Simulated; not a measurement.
The system is ReSe2.

```
CELL_PARAMETERS angstrom
6.60650 0.00000 0.00000
-3.25054 5.88107 0.00000
-1.73319 -1.20207 6.38798
ATOMIC_POSITIONS crystal
Re 0.25260 0.69730 0.50570
Re 0.74740 0.30270 0.49430
Re 0.69620 0.69800 0.50630
Re 0.30380 0.30200 0.49370
Se 0.01070 0.87790 0.29110
Se 0.98930 0.12210 0.70890
Se 0.01700 0.63800 0.77800
Se 0.98300 0.36200 0.22200
Se 0.51250 0.64000 0.77720
Se 0.48750 0.36000 0.22280
Se 0.51070 0.87790 0.29110
Se 0.48930 0.12210 0.70890
```

```yaml
Program: an electronic-structure code
Task: relaxation of cell and atoms
Functional: PBE
Dispersion: D3(BJ)
Potentials_or_basis: built-in PAW
Cutoff: "420 eV (not typed: the program's choice for these potentials)"
k_mesh: 5 × 5 × 4
Occupations: fermi-dirac, width 0.05 eV
Spin: no spin polarisation
```

At the start: volume 20.68 Å³/atom.

Q: How do energy, volume and symmetry change on relaxing?

A: It ends after 10 steps and the volume is 20.41 Å³/atom (-1.3 %); space group P-1 (No. 2, to 0.05 Å).

The path:
```
step  energy change (eV)  largest force (eV/Å)  volume (Å³)
   1              0.0000                2.9613       248.19
   2             -1.0715                0.9881       246.34
   3             -1.1913                0.2839       245.97
   4             -1.2071                0.1934       244.66
   5             -1.2136                0.0557       245.16
   6             -1.2153                0.0189       244.74
   7             -1.2157                0.0182       245.04
   8             -1.2161                0.0136       244.80
   9             -1.2162                0.0014       244.86
  10             -1.2154                0.0015       244.86
```

Final structure:
```
CELL_PARAMETERS angstrom
6.60857 -0.06463 0.05891
-3.30910 5.91135 -0.28431
-1.66501 -1.46214 6.35175
ATOMIC_POSITIONS crystal
Re 0.25240 0.68432 0.50954
Re 0.74760 0.31568 0.49046
Re 0.69780 0.70964 0.50282
Re 0.30220 0.29036 0.49718
Se 0.00943 0.84395 0.30147
Se 0.99057 0.15605 0.69853
Se 0.02726 0.68749 0.76710
Se 0.97274 0.31251 0.23290
Se 0.53204 0.64776 0.80060
Se 0.46796 0.35224 0.19940
Se 0.49189 0.86975 0.27339
Se 0.50811 0.13025 0.72661
```

Caveat: the plane-wave basis is chosen anew once the cell has moved, so the energies of steps on either side of that aren't comparable.

Time and hardware: the PBE+D3(BJ) cell relaxation behind this (12 atoms in its input) took 7.1 min of wall time on 4 threads of Intel Xeon at 2.5 GHz (Skylake/Cascade Lake), with a peak memory of 1.5 GiB. Launch command: `dft run input.yaml --threads 4 --pin off --max-ram 11264MiB --backend cpu --events-out ev --progress --plain --runs-dir out`. The host was shared, and the program was a development build.
